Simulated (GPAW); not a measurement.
Runs of GPAW 26.7.0 on PbI2. The structure is trigonal, space group P-3m1 (No. 164). The conventional cell has a = 4.555 Å, b = 4.555 Å, c = 6.977 Å, α = 90.00°, β = 90.00°, γ = 120.00°. Pb (site symmetry -3m) has 6 I at 3.21 Å as nearest neighbours. I (site symmetry 3m) is surrounded by 3 Pb at 3.21 Å. 

```csv
task,level,potentials or basis,spin,k mesh,cutoff (eV),smearing,response ecut,maxiter,response k mesh,response bands,kernels,gap on the mesh (eV),pressure (GPa)
dielectric tensor,PBE,"GPAW PAW data sets (gpaw-data 1.2.1), pw",off,6 × 6 × 3,450,fermi-dirac 0.001 eV,80 eV,150,13 × 13 × 8,44,"["RPA", "LR0.3", "LR0.2"]",2.35,-
single point,PBE,"GPAW PAW data sets (gpaw-data 1.2.1), pw",off,6 × 6 × 3,450,fermi-dirac 0.05 eV,-,120,-,-,-,2.35,(a)
band structure,PBEsol,"PAW data sets generated in the run's folder for this functional, pw",off,7 × 7 × 4,600,fermi-dirac 0.05 eV,-,150,-,-,-,2.10,0.0
band structure,PBEsol,"PAW data sets generated in the run's folder for this functional, pw","SOC, no magnetisation",7 × 7 × 4,600,fermi-dirac 0.05 eV,-,150,-,-,-,1.15,0.0
```

Alike in all rows: cell as given.

**Question.** Fill in the values left out.

**Answer.** (a) 1.6.

Caveats: this functional lacks dispersion, which binds the layers, so the pressure and a relaxed spacing across them are unreliable; spin-orbit coupling is left out, which as a rule narrows the gap of such compounds by several tenths of an eV (some runs); an odd mesh through Γ misses points on the zone boundary, where band edges often lie (some runs); the long-wavelength limit can be off by a per cent or two (some runs); the cutoff is short for stress and forces, so pressures can be off by a GPa or more (some runs); spin-orbit coupling was added after a scalar SCF, so levels and gaps hold it while energy, forces, pressure and moments don't (some runs); this program's spin-orbit splittings come out too wide for heavy elements (some runs).

A k mesh can miss the band edges, and rows without SOC leave out spin-orbit coupling on I, Pb.

Time and hardware: 4 timed runs behind this (inputs of 3 atoms) took 20 s to 13 min of wall time each, on one thread of Arm Neoverse V1 or Arm Neoverse V2. Among them: PBE single point, 20 s; PBEsol band structure (2 runs), 3.3 to 3.4 min each. The times give a sense of scale, and aren't a controlled comparison. The hosts were shared with other jobs.
